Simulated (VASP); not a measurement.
**SnS: single point with PBE**

Crystal: SnS.

```
CELL_PARAMETERS angstrom
0.00000 2.90000 2.90000
2.90000 0.00000 2.90000
2.90000 2.90000 0.00000
ATOMIC_POSITIONS crystal
Sn 0.50000 0.50000 0.50000
S 0.00000 0.00000 0.00000
```

Measurements of this composition are mostly on another form, of space group No. 62.

| Quantity | Value |
| --- | --- |
| Program | VASP 6.6.1 |
| Task | single point |
| Functional | PBE |
| Potentials or basis | VASP PAW PBE potentials, release 64 (Sn_d_GW, S_GW) |
| Cutoff | 500 eV |
| k mesh | 5 × 5 × 5 |
| Occupations | gaussian, width 0.02 eV |
| Spin | no spin polarisation |
| Further INCAR settings | ALGO = Fast; EDIFF = 1e-06; NBANDS = 17 |

- Pressure: 1.0 GPa

Levels at points of the mesh, in eV from the Fermi level:
```tsv
k point	band 7	band 8	band 9	band 10	band 11	band 12	band 13	band 14
(0.00, 0.00, 0.00)	-4.72	-2.49	-2.49	-2.49	4.93	4.93	4.93	6.04
```

Run time: 10 s on 1 thread of Intel(R) Xeon(R) 6975P-C (Granite Rapids) (shared host), peak memory 0.17 GiB.

Caveat: this odd mesh misses L, where the gap lies, so gap, dielectric constants and Born charges aren't listed.
